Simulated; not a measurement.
**Calculated 127I nuclear quadrupole resonance for IF₅**

Cell: a Materials Project structure (computed, not necessarily an observed phase).

Space group C2/c (No. 15); a = 14.9207, b = 6.8009, c = 17.9912 Å, β = 93.04°.

```csv
site,Wyckoff,site symmetry,x,y,z
I1,8f,1,0.7147,0.8163,0.8455
I5,8f,1,0.6055,0.8110,0.5531
I9,4e,2,0.5000,0.2429,0.7500
F11,8f,1,0.6725,0.9761,0.9234
F15,8f,1,0.2856,0.1741,0.9186
F19,8f,1,0.2275,0.1038,0.7783
F21,4e,2,0.5000,0.4879,0.2500
F23,8f,1,0.6064,0.7128,0.1976
F27,8f,1,0.5688,0.7150,0.3399
F31,8f,1,0.5595,0.4181,0.0884
F35,8f,1,0.4983,0.2034,0.9911
F39,8f,1,0.1621,0.8680,0.9900
F43,8f,1,0.6972,0.2497,0.1274
F47,8f,1,0.5377,0.0815,0.1303
F51,8f,1,0.6273,0.3442,0.3779
F55,8f,1,0.6179,0.0926,0.2814
```

One atom of each set is listed; the run and its k-mesh use a cell of 60 atoms with edges of 8.20, 8.20, 17.99 Å.

Computed with an electronic-structure code: DFT, r2SCAN, plane waves and PAW, scalar-relativistic, 500 eV cutoff, Γ-centred 4×4×2 k-points, Fermi–Dirac smearing 0.02 eV.

127I: I = 5/2, Q = -688.2 mb (year-2017 value). Static lattice, zero field.

(1) At which frequencies do the 127I NQR lines lie?

Answers

(1) For I = 5/2 and η = 0 the lines are 3|C_Q|/20 and twice that; η pulls their ratio below 2.

```json
{"site": "I1", "atoms": "4", "V_zz (10²¹ V/m²)": "-51.4", "C_Q (MHz)": "855", "η": "0.00", "line frequencies (MHz)": "128.3, 256.6"}
{"site": "I5", "atoms": "4", "V_zz (10²¹ V/m²)": "-49.3", "C_Q (MHz)": "821", "η": "0.04", "line frequencies (MHz)": "123.3, 246.2"}
{"site": "I9", "atoms": "2", "V_zz (10²¹ V/m²)": "-49.5", "C_Q (MHz)": "824", "η": "0.25", "line frequencies (MHz)": "132.1, 244.2"}
```

At I1, I5 and I9 V_zz points towards the open side of its shell (within 3°) in each case.

Without spin–orbit coupling the gradients at and beside I can be off by some per cent, at some sites by more. With these PAW files V_zz is typically within 2 to 3 % of all-electron values, but misses above 10 % occur on I.

The run took 5.7 min of wall time (21 min of CPU time) and 6.6 GiB at its peak, on 4 threads of Intel Xeon Processor @ 2.70GHz (x86_64; 62 cores open to the job, memory cap 8.0 GiB, no GPU), a shared host with a load of 0.9 a core.
